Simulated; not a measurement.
What DFT gives for ScSiAu

```xyz
6
Lattice="4.2072 0.0000 0.0000 -2.1036 3.6435 0.0000 0.0000 0.0000 6.7952" Properties=species:S:1:pos:R:3 pbc="T T T"
Sc    0.0000    0.0000    3.3976
Au    2.1038    1.2144    1.4664
Au    2.1034    1.2144    5.3288
Sc    0.0000    0.0000    0.0000
Si   -0.0002    2.4291    2.0182
Si    0.0002    2.4291    4.7771
```

Level: PBE, no spin polarisation; 420 eV; 9×9×5 Γ-centred mesh; fermi-dirac occupations (width 0.1 eV); the program, fixed geometry.

Stress: The pressure is 4.1 GPa (compression positive), so with the atoms held at these fractions the cell would first expand. The principal stresses 3.1, 4.7, 4.7 GPa differ, so its shape would change too.
Forces: The largest is on Si6 (and as large on other atoms): 0.08 eV/Å, components (0.00, 0.00, 0.08). It makes 77° with the line to a nearest neighbour, Au3 at 2.49 Å.
Charges: Bader charges in e: Sc +1.47 to +1.59, Si -0.09, Au -1.44. In the mean Sc gives up most and Au takes most.
Electronic structure: It is a metal, with about 0.37 states/eV a cell as the mean within 0.25 eV of the Fermi level, mostly Sc d (65 %) and Si p (18 %).
Formation energy: -0.75 eV an atom against the elements' usual phases (free molecules for gases, crystals otherwise, with no correction for O₂ or N₂), so it is bound against them; other compounds may still compete. Relaxing would lower it.

Origin: a database entry at a rescaled volume.

The run behind this (6 atoms in its input) took 73 s (wall time) on one thread (processor not recorded). The program was a development build.
